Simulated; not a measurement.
Te:

```
Te
1.0
     2.30590    1.33131    1.69095
    -2.30590    1.33131    1.69095
     0.00000   -2.66263    1.69095
Te
1
Direct
  0.50000 0.50000 0.50000
```

This isn't the form of Te at room conditions, which is trigonal, of chains.

Base run:

* Program: an electronic-structure code
* Functional: PBEsol
* Potentials or basis: all-electron LAPW, scalar-relativistic
* Cutoff: 179 eV
* Density cutoff: 717 eV
* Basis error allowed: 0.001 eV/atom
* k mesh: 9 × 9 × 9
* Occupations: fermi-dirac, width 0.05 eV
* Spin: no spin polarisation

Its results: pressure -0.1 GPa.

Task: The run is repeated on the same cell with these changes: functional from PBEsol to r2SCAN. What comes out?

Result: Pressure 2.1 GPa.

Not every run made on this cell is shown here.

Time and hardware: of two timed runs behind this, the shorter needed 5.7 s of wall time and the longer 7.3 s, on one thread of Intel Xeon Platinum 8488C (Sapphire Rapids). The hosts were shared with other jobs. The program was a development build.
